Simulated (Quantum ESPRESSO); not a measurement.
# Cr2C (P-3m1) in Quantum ESPRESSO: equation of state, part 2 of 2

Quantum ESPRESSO 7.5. The steps go on from the part before.

## Step 4: Single point, PBEsol, collinear spin, ferromagnetic start, 9.49 Å³/atom

pw.in reads:

```
&CONTROL
  calculation = 'scf'
  prefix = 'pwscf'
  outdir = './tmp'
  pseudo_dir = './pseudo'
  tprnfor = .true.
  tstress = .true.
  disk_io = 'nowf'
/
&SYSTEM
  ibrav = 0
  nat = 3
  ntyp = 2
  ecutwfc = 45
  ecutrho = 360
  nbnd = 27
  occupations = 'smearing'
  smearing = 'fd'
  degauss = 0.00367493
  nspin = 2
  starting_magnetization(1) = 0.2143
  starting_magnetization(2) = 0
/
&ELECTRONS
  conv_thr = 6d-10
  electron_maxstep = 120
  mixing_beta = 0.3
/
ATOMIC_SPECIES
Cr    51.9961 cr_pbesol_v1.5.uspp.F.UPF
C     12.0110 c_pbesol_v1.2.uspp.F.UPF
CELL_PARAMETERS angstrom
   2.7966393966    0.0000000000    0.0000000000
  -1.3983196983    2.4219607627    0.0000000000
   0.0000000000    0.0000000000    4.2025197052
ATOMIC_POSITIONS crystal
Cr     0.3333333333    0.6666666667    0.7532927000
Cr     0.6666666667    0.3333333333    0.2467073000
C      0.0000000000    0.0000000000    0.5000000000
K_POINTS automatic
11 11 6 0 0 0
```

Launch:

```bash
$ OMP_NUM_THREADS=1 mpirun -n 2 pw.x -nk 2 -in pw.in > pw.out
```

Hardware: 2 MPI ranks of Arm Neoverse V1, shared host.

It converged, with:

- Free energy: -4929.1062 eV
- Pressure: 0.8 GPa
- Largest force: 0.005 eV/Å
- Band gap on the k mesh: none (metal or under the smearing width)
- Net moment: 0.00 μB per cell
- Absolute moment: 0.00 μB per cell
- Valence electrons inside the program's atomic spheres: Cr 10.83; C 3.09

Caveat: the starting moments collapsed, and a magnetic state may lie lower.

## Step 5: Single point, PBEsol, collinear spin, ferromagnetic start, 9.68 Å³/atom

pw.in: that of step 4 with these lines changed.

```diff
@@ -32,5 +32,5 @@
 CELL_PARAMETERS angstrom
-   2.7966393966    0.0000000000    0.0000000000
-  -1.3983196983    2.4219607627    0.0000000000
-   0.0000000000    0.0000000000    4.2025197052
+   2.8155361820    0.0000000000    0.0000000000
+  -1.4077680910    2.4383258589    0.0000000000
+   0.0000000000    0.0000000000    4.2309159700
 ATOMIC_POSITIONS crystal
```

Launch:

```bash
$ OMP_NUM_THREADS=1 mpirun -n 2 pw.x -nk 2 -in pw.in > pw.out
```

Hardware: 2 MPI ranks of Arm Neoverse V1, shared host.

Results (log left out):

```yaml
Free_energy: -4929.0987 eV
Pressure: -5.3 GPa
Largest_force: 0.201 eV/Å
Band_gap_on_the_k_mesh: none (metal or under the smearing width)
Net_moment: 0.00 μB per cell
Absolute_moment: 0.00 μB per cell
Valence_electrons_inside_the_program's_atomic_spheres: Cr 10.86; C 3.10
```

Caveat: the starting moments collapsed, and a magnetic state may lie lower.

## Step 6: Single point, PBEsol, collinear spin, ferromagnetic start, 9.88 Å³/atom

pw.in: that of step 5 with these lines changed.

```diff
@@ -32,5 +32,5 @@
 CELL_PARAMETERS angstrom
-   2.8155361820    0.0000000000    0.0000000000
-  -1.4077680910    2.4383258589    0.0000000000
-   0.0000000000    0.0000000000    4.2309159700
+   2.8341826604    0.0000000000    0.0000000000
+  -1.4170913302    2.4544741829    0.0000000000
+   0.0000000000    0.0000000000    4.2589360976
 ATOMIC_POSITIONS crystal
```

Potentials or basis: GBRV 1.5 PBEsol.

Launch:

```bash
$ OMP_NUM_THREADS=1 mpirun -n 2 pw.x -nk 2 -in pw.in > pw.out
```

It converged, with:

```yaml
Free_energy: -4929.0701 eV
Pressure: -10.8 GPa
Largest_force: 0.392 eV/Å
Band_gap_on_the_k_mesh: none (metal or under the smearing width)
Net_moment: 0.00 μB per cell
Absolute_moment: 0.00 μB per cell
Valence_electrons_inside_the_program's_atomic_spheres: Cr 10.89; C 3.11
```

Caveat: the starting moments collapsed, and a magnetic state may lie lower.

## Step 7: Single point, PBEsol, collinear spin, ferromagnetic start, 10.07 Å³/atom

pw.in: that of step 6 with these lines changed.

```diff
@@ -32,5 +32,5 @@
 CELL_PARAMETERS angstrom
-   2.8341826604    0.0000000000    0.0000000000
-  -1.4170913302    2.4544741829    0.0000000000
-   0.0000000000    0.0000000000    4.2589360976
+   2.8525869596    0.0000000000    0.0000000000
+  -1.4262934798    2.4704127735    0.0000000000
+   0.0000000000    0.0000000000    4.2865923018
 ATOMIC_POSITIONS crystal
```

Launch:

```bash
$ OMP_NUM_THREADS=1 mpirun -n 2 pw.x -nk 2 -in pw.in > pw.out
```

Results (log left out):

```
Free energy                                           : -4929.0225 eV
Pressure                                              : -15.8 GPa
Largest force                                         : 0.569 eV/Å
Band gap on the k mesh                                : none (metal or under the smearing width)
Net moment                                            : 0.00 μB per cell
Absolute moment                                       : 0.00 μB per cell
Valence electrons inside the program's atomic spheres : Cr 10.91; C 3.12
```

Caveat: the starting moments collapsed, and a magnetic state may lie lower.

## Step 8: Single point, PBEsol, collinear spin, ferromagnetic start, 10.26 Å³/atom

pw.in: that of step 7 with these lines changed.

```diff
@@ -32,5 +32,5 @@
 CELL_PARAMETERS angstrom
-   2.8525869596    0.0000000000    0.0000000000
-  -1.4262934798    2.4704127735    0.0000000000
-   0.0000000000    0.0000000000    4.2865923018
+   2.8707567932    0.0000000000    0.0000000000
+  -1.4353783966    2.4861483110    0.0000000000
+   0.0000000000    0.0000000000    4.3138961736
 ATOMIC_POSITIONS crystal
```

Potentials or basis: GBRV 1.5 PBEsol.

Launch:

```bash
$ OMP_NUM_THREADS=1 mpirun -n 2 pw.x -nk 2 -in pw.in > pw.out
```

pw.out:

```text
This program is part of the open-source Quantum ESPRESSO suite
     for quantum simulation of materials; please cite
[... 13 lines left out ...]
     --------------------
     sticks:   dense  smooth     PW     G-vecs:    dense   smooth      PW
     Sum         745     367    121                23965     8513    1519

     Using Slab Decomposition

     bravais-lattice index     =            0
     lattice parameter (alat)  =       5.4249  a.u.
     unit-cell volume          =     207.7733 (a.u.)^3
     number of atoms/cell      =            3
     number of atomic types    =            2
     number of electrons       =        32.00
     number of Kohn-Sham states=           27
     kinetic-energy cutoff     =      45.0000  Ry
     charge density cutoff     =     360.0000  Ry
     scf convergence threshold =      6.0E-10
     mixing beta               =       0.3000
     number of iterations used =            8  plain     mixing
     Exchange-correlation= SLA  PW   PSX  PSC
                           (   1   4  10   8   0   0   0)

[... 351 lines left out ...]

     End of self-consistent calculation

     Number of k-points >= 100: set verbosity='high' to print the bands.

     the Fermi energy is    16.8465 ev

!    total energy              =    -362.27171016 Ry
     estimated scf accuracy    <          1.3E-10 Ry
     smearing contrib. (-TS)   =      -0.00136658 Ry
     internal energy E=F+TS    =    -362.27034358 Ry

     The total energy is F=E-TS. E is the sum of the following terms:
     one-electron contribution =    -132.13238086 Ry
     hartree contribution      =      82.51271514 Ry
     xc contribution           =     -47.92695188 Ry
     ewald contribution        =    -264.72372597 Ry

     total magnetization       =    -0.00 Bohr mag/cell
     absolute magnetization    =     0.00 Bohr mag/cell

     convergence has been achieved in  16 iterations

     negative rho (up, down):  8.772E-04 8.771E-04

     Forces acting on atoms (cartesian axes, Ry/au):

     atom    1 type  1   force =     0.00000000    0.00000000   -0.02851544
     atom    2 type  1   force =     0.00000000    0.00000000    0.02851544
     atom    3 type  2   force =     0.00000000    0.00000000    0.00000000

     Total force =     0.040327     Total SCF correction =     0.000003

     Computing stress (Cartesian axis) and pressure

     negative rho (up, down):  8.772E-04 8.771E-04
          total   stress  (Ry/bohr**3)                   (kbar)     P=     -202.51
  -0.00139808  -0.00000000  -0.00000000         -205.66       -0.00       -0.00
  -0.00000000  -0.00139808  -0.00000000           -0.00     -205.66       -0.00
  -0.00000000  -0.00000000  -0.00133374           -0.00       -0.00     -196.20

=------------------------------------------------------------------------------=
   JOB DONE.
=------------------------------------------------------------------------------=
```

Results:

- Free energy: -4928.9577 eV
- Pressure: -20.3 GPa
- Largest force: 0.733 eV/Å
- Band gap on the k mesh: none (metal or under the smearing width)
- Net moment: 0.00 μB per cell
- Absolute moment: 0.00 μB per cell
- Valence electrons inside the program's atomic spheres: Cr 10.94; C 3.13

Caveat: the starting moments collapsed, and a magnetic state may lie lower.

## Step 9: Equation of state, PBEsol, collinear spin, ferromagnetic start

Potentials or basis: GBRV 1.5 PBEsol.

This step only gathers the single runs of the series.

Results:

* Equilibrium volume: 9.52 Å³/atom
* Bulk modulus at fixed shape and positions: 313 GPa
* Pressure derivative of the bulk modulus: 4.2

Energy against volume, from the lowest point:
```csv
volume (Å³/atom),energy (meV/atom)
9.101,19.39
9.295,5.33
9.488,0.00
9.682,2.49
9.876,12.04
10.069,27.92
10.263,49.50
```

Caveat: the cell was scaled at fixed shape and fractional positions, which overstates the stiffness of a crystal with free parameters, most of all of layers and chains.
